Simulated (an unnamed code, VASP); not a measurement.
## Two plane-wave programs on CdH2O2

```xyz
5
Lattice="4.0536 0.0000 0.0000 -2.0268 3.5105 0.0000 0.0000 0.0000 3.9853" Properties=species:S:1:pos:R:3 pbc="T T T"
Cd    0.0000    2.3403    3.9347
H     0.0000    0.0000    0.0322
H     2.0268    1.1702    1.7212
O     0.0000    0.0000    3.1332
O     2.0268    1.1702    0.8445
```

Alike in both runs: task single point; functional PBE; k mesh 9 × 9 × 8; occupations gaussian, width 0.05 eV; no spin polarisation.

|  | VASP | unnamed code |
| --- | --- | --- |
| version | VASP 6.6.1 | unnamed code |
| potentials or method | VASP PAW PBE potentials, release 64 (Cd, H, O) | scalar-relativistic, plane waves, PAW |
| plane-wave cutoff (eV) | 520 | 420 |
| valence electrons in the cell | 26 | 34 |

|  | VASP | unnamed code | unnamed code less VASP |
| --- | --- | --- | --- |
| gap on the k mesh at the Fermi level (eV) | 0.76 | 0.76 | +0.008 |
| least direct gap on the mesh (eV) | 1.59 | 1.60 | +0.010 |
| pressure (GPa) | 6.0 | 5.1 | -0.93 |
| largest component of the traceless stress (GPa) | 27.68 | 26.26 | -1.419 |
| rms of the force components (eV/Å) | 3.446 | 3.194 | -0.2527 |

Atom by atom the forces differ by 0.253 eV/Å (rms over components). The functional is the same, so the differences come from potentials, cutoffs and numerics. The two sets of potentials don't hold the same shells in valence.

Caveats: an odd mesh through Γ misses points on the zone boundary, where band edges often lie; forces of over 1 eV/Å show positions far from the minimum, so gaps and moduli don't describe the material at rest. As with any semilocal functional, this PBE gap is likely too small.
